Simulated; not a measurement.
Rb: competing structures

Level of theory: DFT PBE, scalar-relativistic, plane waves, PAW. Settings: cutoff 420 eV, Γ-centred meshes no coarser than 0.19 Å⁻¹ for metals and 0.3 Å⁻¹ for insulators (2π included), Gaussian smearing.

All energies are static (0 K, no zero-point motion). Only the structures computed here compete, so a lower one can exist. The k mesh leaves about 4 meV/atom of noise in metals. Weakly bound directions are ill-defined at this level, which has no dispersion term (Rb R-3m). No run is spin-polarised.

```tsv
#	started from	space group	atoms	V (Å³/atom)	ΔE (meV/atom)	gap on mesh (eV)
1	database cell	P6_3/mmc (No. 194)	4	91.1	0	0.00
2	samarium (9R) type	R-3m (No. 166)	3	91.1	0	0.00
3	database cell	P6_3/mmc (No. 194)	2	91.3	1	0.00
4	database cell	Fm-3m (No. 225)	1	91.0	1	0.00
5	sites of a reported F cell, changed	C2/m (No. 12)	4	90.9	1	0.00
6	a random cell	I4/mmm (No. 139)	1	91.3	2	0.00
7	sites of a reported Te cell, changed	I4/mmm (No. 139)	1	90.7	2	0.00
8	iodine type, changed	Fmmm (No. 69)	1	91.4	3	0.00
9	database cell	Im-3m (No. 229)	1	91.2	5	0.00
10	beta-tungsten (A15) type	Pm-3n (No. 223)	8	91.5	7	0.00
11	sites of a reported Ga cell, changed	C2/c (No. 15)	2	91.9	8	0.00
12	omega type	P6/mmm (No. 191)	3	91.7	10	0.00
13	database cell	P4_132 (No. 213)	20	93.0	13	0.00
14	sites of a reported O cell, changed	R-3m (No. 166)	2	93.8	29	0.00
15	black phosphorus type, changed	Fmmm (No. 69)	2	93.5	31	0.00
16	sites of a reported Ga cell	Cmcm (No. 63)	2	93.7	31	0.00
17	simple hexagonal type	P6/mmm (No. 191)	1	94.9	54	0.00
18	database cell	Fddd (No. 70)	4	95.7	59	0.00
19	beta-tin type	I4_1/amd (No. 141)	2	94.7	61	0.00
20	sites of a reported C cell, changed	R-3m (No. 166)	4	134.1	68	0.00
21	simple cubic type	Pm-3m (No. 221)	1	98.6	96	0.00
22	a random cell	P6_422 (No. 181)	3	113.6	98	0.00
```

3 further structures lie higher and aren't listed.

The first two are tied within the noise. The first: Space group P6_3/mmc (No. 194), hexagonal, a = 5.025 Å, c = 16.654 Å. Rb on Wyckoff site a (2 atoms of the primitive cell) has 12 Rb at 5.03–5.07 Å; Rb on Wyckoff site d (2 atoms of the primitive cell) has 12 Rb at 5.03–5.07 Å.

```xyz
4
Lattice="5.0254 0.0000 0.0000 -2.5127 4.3522 0.0000 0.0000 0.0000 16.6537" Properties=species:S:1:pos:R:3 pbc="T T T"
Rb    0.0000    0.0000    0.0000
Rb    0.0000    2.9014   12.4903
Rb    0.0000    0.0000    8.3268
Rb    2.5127    1.4507    4.1634
```

The second: Space group R-3m (No. 166), trigonal, a = 5.023 Å, c = 37.541 Å. Rb on Wyckoff site a (1 atom of the primitive cell) has 12 Rb at 5.02–5.08 Å; around Rb on Wyckoff site c (2 atoms of the primitive cell) lie 12 Rb at 5.02–5.08 Å.

Cost: 48 of the runs behind this (PBE cell relaxation) needed 2.4 s to 20 min of wall time each (median 65 s), on 1 to 4 threads of various Arm Neoverse processors (where recorded). Some hosts were shared, and the program was a development build.
